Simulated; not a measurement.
Is this MoW structure a true minimum?

It was relaxed at this level from a Materials Project cell.

The calculation used DFT PBE, scalar-relativistic, plane waves, PAW. Settings: cutoff 420 eV, Γ-centred mesh 22×22×12 on the computed 2-atom cell, Gaussian smearing of 0.10 eV; no spin polarisation.

The cell below (2 atoms, space group Cmmm (No. 65)) is relaxed within its symmetry.

```xyz
2
Lattice="1.5855 -2.2463 0.0000 1.5855 2.2463 0.0000 0.0000 0.0000 4.4830" Properties=species:S:1:pos:R:3 pbc="T T T"
Mo    0.0000    0.0000    0.0000
W     1.5855    0.0000    2.2415
```

For the test a repeat of it with 8 atoms (edges 4.48, 5.50, 5.50 Å) was strained at random (σ = 1.5 % a component), the atoms were moved at random (σ = 0.10 Å), and all was relaxed again on a coarse 6×4×4 mesh (in the run’s order of axes) with 0.20 eV smearing, with no symmetry imposed.

Spin–orbit coupling, which can matter for W, is left out.

**Question.** What happens?

**Answer.** It returns, within 1 meV/atom of the unmoved cell on that mesh and with the same symmetry when read at 0.1 Å. No instability shows in this cell; modes of other wave vectors, which need another repeat, aren't tested.

Wall-clock times, where recorded: PBE single point (8 atoms), 9.5 s; PBE cell relaxation (2 runs, 2 to 8 atoms), 3 to 4.4 min each. They ran on one thread of Arm Neoverse V2. This isn't a like-for-like benchmark. The hosts were shared, and the program was a development build.
